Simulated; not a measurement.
# Cu2O (Cuprite) (Pn-3m): band structure with PBEsol

Aim: the band structure of Cu2O (Cuprite) with PBEsol.

All numbers are computed with an electronic-structure code; they aren't measurements. Logs are shortened: lines on timing, memory, paths and dates and some standing lists are left out, and cuts for length are marked.

**What was measured.**

From “Importance of surface oxygen vacancies for ultrafast hot carrier relaxation and transport in Cu2O”, 2021, arxiv:2103.03167, for a bulk crystal of Cu2O: band gap 2.17 eV (direct).

The runs below are set against these values where they give the same quantity.

## (1) The crystal as given

The structure is cubic, space group Pn-3m (No. 224). The conventional cell has a = 4.260 Å, b = 4.260 Å, c = 4.260 Å, α = 90.00°, β = 90.00°, γ = 90.00°. Around Cu (site symmetry -3m) lie 2 O at 1.84 Å. O (site symmetry -43m) has 4 Cu at 1.84 Å as nearest neighbours.

## (2) Band structure, PBEsol

Contents of input.yaml:

```yaml
crystal:
  lattice:
    - [4.26, 0.0, 0.0]
    - [0.0, 4.26, 0.0]
    - [0.0, 0.0, 4.26]
  atoms:
    - { symbol: Cu, position: [0.75, 0.25, 0.75] }
    - { symbol: Cu, position: [0.75, 0.75, 0.25] }
    - { symbol: Cu, position: [0.25, 0.75, 0.75] }
    - { symbol: Cu, position: [0.25, 0.25, 0.25] }
    - { symbol: O, position: [0.5, 0.5, 0.5] }
    - { symbol: O, position: [0.0, 0.0, 0.0] }
hamiltonian:
  xc: pbesol
  pseudopotentials: { kind: paw }
kpoints:
  mp_grid: { grid: [6, 6, 6] }
  band_path:
    path:
      - [[0.0, 0.0, 0.0], [0.0, 0.5, 0.0], [0.5, 0.5, 0.0], [0.0, 0.0, 0.0], [0.5, 0.5, 0.5], [0.0, 0.5, 0.0]]
      - [[0.5, 0.5, 0.0], [0.5, 0.5, 0.5]]
    npoints: 14
scf:
  occupations: { method: fermi_dirac, width: 0.05 }
  n_extra_bands: 15
output:
  forces: true
  stress: true
  eigenvalues: true
  fatbands: true
```

Potentials or basis: built-in PAW.

On the command line:

```bash
> dft run input.yaml --threads 2 --pin off --max-ram 5632MiB --backend cpu --events-out ev --progress --plain --runs-dir out
```

The log of the run:

```text
Warning: RAYON_NUM_THREADS=2 ignored (pool sized by the plan → 2); use --threads N
scf.n_extra_bands = 15 over 44 filled bands (N_el = 88.0): the run solves 59 bands
Engine: dft, x86_64-unknown-linux-gnu
Pseudopotentials: kind: paw
Pseudopotential: Cu, paw, valence charge 19, recommended cutoff 420 eV (normal), Cu.paw
Pseudopotential: O, paw, valence charge 6, recommended cutoff 420 eV (normal), O.paw
Functional definition: PBEsol
  exchange = pbesol_x
  correlation = pbesol_c
Crystal: 6 atoms, lattice volume = 77.309 Å³
Basis set: ecut = 420 eV, 1503 PW (Γ), exchange–correlation on 60×60×60 points (8 copies of the dense FFT grid, shifted against one another)
Bands: 59, of which v1, the nominal top of the filled ones, is band 44 counted from 1 (43 counted from 0)
Symmetry: 48 space group operations
Space group: Pn-3m (ITA 224), of the structure as read, at distance tolerance 4.3e-5 Å
k-points: 20 of 216
Non-local potential: Cu, projectors of the file, l = 0: 3, l = 1: 2, l = 2: 3, l = 3: 1
Non-local potential: O, projectors of the file, l = 0: 2, l = 1: 2, l = 2: 1
PAW form: soft (Blöchl's): semilocal exchange-correlation on the pseudo side does not see the compensation charge
PAW frozen core: Cu, regenerated for the run's functional, and the local potential with it (the file was generated under x = pbe(κ = 0.804, μ = 0.2195149727645171), c = pbe(β = 0.06672455060314922))
PAW frozen core: O, regenerated for the run's functional, and the local potential with it (the file was generated under x = pbe(κ = 0.804, μ = 0.2195149727645171), c = pbe(β = 0.06672455060314922))
PAW one-centre angular grid: Cu, 590 points (default); XC on 64 Gauss nodes
PAW one-centre angular grid: O, 110 points (default); XC on 64 Gauss nodes
Initial density: superposition of atomic densities (neutral atoms: chi_scale 0, normalization atom), corrected by the library's trained network
Initial wavefunctions: pseudopotential atomic-orbital guess
Functional: x = pbesol(κ = 0.804, μ = 0.12345679012345678), c = pbesol(β = 0.046)
SCF iter   1: F=—  HF=-27473.971407 eV  |F-HF|=—  |Δ(HF+E_count)|=         —  Δρ=1.99e-2  dr2=2.01e-1  ethr=1.77e-3  ⟨swp⟩=5.4  Hψ=4410  notcnv=0  defer=23
preconditioner: auto → Resta (q_TF=auto, 2.788 Å⁻¹)  ε∞=7.0  [insulator: Δε(μ)=0.493 eV  Ē_g=12.858 eV  σ=0.050 eV  W_gap=0.98  n_scr=26 (ndim 8)  ℏωp=31.6 eV  f_vac=0.023  D(μ)=0.01/eV (n_scr^D=0)  ε∞_Penn≈7.0]
SCF iter   2: F=—  HF=-27473.939415 eV  |F-HF|=—  |Δ(HF+E_count)|=   3.20e-2  Δρ=1.02e-2  dr2=4.16e-2  ethr=2.29e-4  ⟨swp⟩=2.0  Hψ=2020  notcnv=0  defer=162
SCF iter   3: F=—  HF=-27473.924445 eV  |F-HF|=—  |Δ(HF+E_count)|=   1.50e-2  Δρ=3.92e-3  dr2=7.75e-3  ethr=4.73e-5  ⟨swp⟩=2.0  Hψ=1783  notcnv=0  defer=162
SCF iter   4: F=—  HF=-27473.923198 eV  |F-HF|=—  |Δ(HF+E_count)|=   1.25e-3  Δρ=1.28e-3  dr2=1.03e-3  ethr=8.81e-6  ⟨swp⟩=2.1  Hψ=1370  notcnv=0  defer=162
SCF iter   5: F=—  HF=-27473.923034 eV  |F-HF|=—  |Δ(HF+E_count)|=   1.64e-4  Δρ=3.28e-4  dr2=4.69e-5  ethr=1.18e-6  ⟨swp⟩=2.2  Hψ=1354  notcnv=0  defer=162
SCF iter   6: F=—  HF=-27473.922963 eV  |F-HF|=—  |Δ(HF+E_count)|=   7.16e-5  Δρ=6.28e-5  dr2=2.16e-6  ethr=5.33e-8  ⟨swp⟩=2.0  Hψ=1523  notcnv=0  defer=162
SCF iter   7: F=—  HF=-27473.922963 eV  |F-HF|=—  |Δ(HF+E_count)|=   2.40e-8  Δρ=2.71e-5  dr2=4.81e-7  ethr=2.46e-9  ⟨swp⟩=2.9  Hψ=1961  notcnv=0  defer=162
SCF iter   8: F=-27473.922963 eV  HF=-27473.922963 eV  |F-HF|=1.42e-9  |Δ(HF+E_count)|=   2.50e-8  Δρ=3.28e-6  dr2=8.42e-9  ethr=1.14e-10  ⟨swp⟩=8.1  Hψ=5615  notcnv=0
SCF 1 converged in 8 iterations: F = -27473.922963 eV  dr2 = 8.42e-9
NSCF: frozen V_eff on 86 k-points
SCF converged after 8 iterations
Free energy (F): -27473.922963 eV
Harris-Foulkes:  -27473.922963 eV  (|F-HF|=1.42e-9)
Internal energy: -27473.922849 eV  (E = F + TS)
E sigma→0 (E₀):  -27473.922906 eV
Entropy (-TS):   -0.000114 eV (-0.019 meV/atom)
Fermi energy:    11.124934 eV
--- Per-component energies (eV) ---
  E_band       = -1839.511155
  E_kinetic    = 1543.122302
  E_local      = -19733.113385  (includes V_loc(G=0)·N_el)
  E_nonlocal   = 1684.261060
  E_hartree    = 8599.084979
  E_xc         = -493.695146
  E_vxc        = -637.857607  (∫ρ·V_xc dr)
  E_paw        = -6824.224838  (= ΣΔE_a)
  E_vpaw       = -1894.111129  (= ΣTr[D̂ρ^β])
  E_aug_tail   = 0.005945  (compensation charges beyond the density's cutoff)
  E_ewald      = -12250.259150
  E_core_change = 0.895385  (= ΣΔE_core)
  E_smearing   = -0.000114  (= −TS)
  E_closure    = 0.000000  (closes the sum)
  Σ components = -27473.922963   (vs F -27473.922963, Δ=0.00e0)
--- Forces (eV/Å), atoms counted from 1 ---
  atom   1  Cu     0.00000000    -0.00000000     0.00000000
  atom   2  Cu     0.00000000    -0.00000000    -0.00000000
  atom   3  Cu     0.00000000    -0.00000000    -0.00000000
  atom   4  Cu     0.00000000    -0.00000000     0.00000000
  atom   5  O     -0.00000000    -0.00000000    -0.00000000
  atom   6  O     -0.00000000    -0.00000000    -0.00000000
  max |Σ_I F_I| component: 6.94e-18 eV/Å
--- Stress (GPa, compression-positive) ---
       -3.249368       0.000000       0.000000
        0.000000      -3.249368       0.000000
        0.000000       0.000000      -3.249368
  P = ⅓ Tr σ = -3.2494 GPa (-32.494 kbar)
--- Band table (eV; the first three rows and the last of 20) ---
  k-point 0: bands = ["-100.9252", "-100.9238", "-100.9238", "-100.9238", "-58.6406", "-58.6261", "-58.6261", "-58.6261", "-58.3949", "-58.3949", "-58.3872", "-58.3872", "-58.3872", "-58.3837", "-58.3837", "-58.3837", "-9.3141", "-8.5445", "3.4820", "3.4820", "3.4820", "5.8896", "5.9486", "5.9486", "5.9486", "7.7959", "7.7959", "7.9130", "7.9130", "7.9130", "8.8203", "8.8203", "8.9277", "8.9277", "8.9277", "9.0764", "9.0764", "9.0764", "9.2791", "9.2791", "9.2791", "10.8279", "10.8279", "10.8279", "11.3261", "11.9741", "11.9741", "18.6934", "18.6934", "18.6934", "20.0566", "20.0566", "20.0566", "21.2522", "23.3717", "23.3717", "23.3717", "23.4524", "23.4524"]
  k-point 1: bands = ["-100.9251", "-100.9238", "-100.9237", "-100.9237", "-58.6397", "-58.6271", "-58.6261", "-58.6261", "-58.3944", "-58.3942", "-58.3877", "-58.3870", "-58.3870", "-58.3845", "-58.3839", "-58.3839", "-9.2619", "-8.5951", "3.5521", "3.5855", "3.5855", "5.3416", "5.6862", "5.6862", "6.3577", "7.8449", "7.9132", "7.9565", "8.1102", "8.1102", "8.8066", "8.8400", "8.8674", "8.9652", "8.9652", "8.9793", "9.1316", "9.1316", "9.1419", "9.2546", "9.2546", "9.9458", "10.7586", "10.7586", "11.5668", "12.4173", "12.9152", "18.2152", "18.5621", "18.5621", "18.7359", "19.4638", "19.4638", "22.2704", "23.2564", "23.5383", "24.1440", "24.1440", "25.1226"]
  k-point 2: bands = ["-100.9249", "-100.9241", "-100.9238", "-100.9238", "-58.6370", "-58.6297", "-58.6261", "-58.6261", "-58.3930", "-58.3921", "-58.3891", "-58.3866", "-58.3866", "-58.3865", "-58.3843", "-58.3843", "-9.1198", "-8.7343", "3.7712", "3.8632", "3.8632", "4.7037", "5.1688", "5.1688", "6.8122", "7.8103", "7.9953", "8.2345", "8.4402", "8.4402", "8.6122", "8.6846", "8.7738", "8.8943", "8.9176", "8.9176", "9.0494", "9.0782", "9.1786", "9.1786", "9.4251", "9.4251", "10.5722", "10.5722", "12.2212", "13.5042", "13.5326", "16.7699", "18.3014", "18.3014", "18.4017", "18.6919", "18.6919", "22.0553", "23.5650", "24.5000", "25.1734", "25.1734", "25.2467"]
  k-point 19: bands = ["-100.9242", "-100.9240", "-100.9240", "-100.9240", "-58.6412", "-58.6260", "-58.6260", "-58.6260", "-58.3942", "-58.3942", "-58.3942", "-58.3841", "-58.3841", "-58.3839", "-58.3839", "-58.3839", "-9.1281", "-8.6251", "3.5807", "3.5807", "3.5807", "5.0488", "5.0488", "5.0488", "7.5724", "7.5724", "7.5724", "8.2985", "8.2985", "8.5417", "8.5417", "8.5417", "8.8798", "8.8798", "8.8798", "9.0887", "9.0887", "9.0887", "9.2248", "9.2248", "9.8201", "10.2609", "10.2609", "10.2609", "13.1956", "13.1956", "13.1956", "15.6679", "15.6679", "15.6679", "17.7672", "18.4532", "24.6135", "24.6135", "25.7512", "25.7512", "25.7512", "26.9214", "26.9214"]
```

Wall time 11 s (2 threads of Intel Xeon Platinum 8259CL at 2.50GHz (Skylake/Cascade Lake), shared host); peak memory 0.5 GiB.

What came out:

| Property | Result |
| --- | --- |
| Free energy | -27473.9230 eV |
| Pressure | -3.2 GPa |
| Band gap on the k mesh | 0.50 eV, direct |
| Band gap along the path | 0.50 eV, direct |

Levels at the corners of the path, in eV from the valence-band top:
```csv
point,band 41,band 42,band 43,band 44,band 45,band 46,band 47,band 48
Γ,-1.55,0.00,0.00,0.00,0.50,1.15,1.15,7.87
X,-1.19,-1.19,-0.40,-0.40,2.22,2.22,4.16,4.16
M,-1.21,-1.21,-0.66,-0.66,1.85,1.85,3.80,3.80
Γ,-1.55,0.00,0.00,0.00,0.50,1.15,1.15,7.87
R,-1.01,-0.57,-0.57,-0.57,2.37,2.37,2.37,4.84
X,-1.19,-1.19,-0.40,-0.40,2.22,2.22,4.16,4.16
M,-1.21,-1.21,-0.66,-0.66,1.85,1.85,3.80,3.80
R,-1.01,-0.57,-0.57,-0.57,2.37,2.37,2.37,4.84
```

Caveat: the pressure holds a Pulay correction of +0.4 GPa for the finite cutoff; the PAW data sets come from PBE, with cores solved anew for the run's functional, which leaves a small shift of forces and pressure.

## (3) The reference run

An earlier run on the cell as given: functional PBEsol; potentials or basis built-in PAW; cutoff 420 eV (not typed: the program's choice for these potentials); k mesh 6 × 6 × 6; occupations fermi-dirac, width 0.05 eV; no spin polarisation.

* Pressure: -3.2 GPa
* Band gap on the k mesh: 0.50 eV, direct

## (4) How close it comes

Step 2. Against the measured gap of Cu2O, 2.17 eV (direct; quoted in “Importance of surface oxygen vacancies for ultrafast hot carrier relaxation and transport in Cu2O”, 2021, arxiv:2103.03167), the calculated 0.50 eV is off by -1.67 eV. So large a miss can be the level of theory's own, or it may mean another phase, state or a wrong row. The value is that of PBEsol, without temperature or zero-point motion. Semilocal functionals fall short of measured gaps as a rule.
